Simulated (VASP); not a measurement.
# HfS₂: options of its dispersion term

HfS₂, P-3m1 (no. 164), 3 atoms in the cell. PBE with TS; PAW potentials Hf_pv, S (PBE set). VASP 6.6.1.

Wanted: energy within 2 meV/atom; pressure within 0.1 GPa.

POSCAR:
```
HfS2
1.0
    3.6396641800      0.0000000000      0.0000000000
   -1.8198320900      3.1520416411      0.0000000000
    0.0000000000      0.0000000000      6.0555624700
Hf S
1 2
Direct
    0.0000000000      0.0000000000      0.0000000000
    0.3333333333      0.6666666667      0.2360479500
    0.6666666667      0.3333333333      0.7639520500
```

## Inputs of the Tkatchenko-Scheffler term

| Inputs of the Tkatchenko-Scheffler term | Energy less reference (meV/atom) | Pressure (GPa) | SCF iterations | Time (s) |
|---|---|---|---|---|
| default | 0.0 | -0.01 | 15 | 15 |
| VDW_RADIUS = 15 | 5.3 | 0.06 | 15 | 17 |
| VDW_RADIUS = 100 | -0.1 | -0.01 | 15 | 16 |
| VDW_SR = 0.9 | -52.9 | 0.23 | 15 | 16 |
| VDW_D = 15.0 | -25.5 | -0.20 | 15 | 16 |

Chosen: default; no other choice that stays within half of the tolerance saves 30 % of the time.

## The input

INCAR:
```
SYSTEM = HfS2
PREC = Accurate ; ENCUT = 520
EDIFF = 1E-7 ; ISMEAR = 0
SIGMA = 0.02 ; LREAL = .False.
LASPH = .True. ; ALGO = Normal
NELM = 100 ; ISIF = 2
LWAVE = .False. ; LCHARG = .False.
IVDW = 2
```

KPOINTS:
```
k-points
0
Gamma
  6 6 3
```

Commands:
```
cat potpaw_PBE.64/Hf_pv/POTCAR potpaw_PBE.64/S/POTCAR > POTCAR
mpirun -np 1 vasp_std > vasp.out
```

Limits: the k mesh, the cutoff and the smearing weren't tested, and some of these options change the model, not its accuracy.

The chosen input took VASP 6.6.1 15 s on 1 core (Intel Xeon 6975P-C (Granite Rapids)), a shared host.
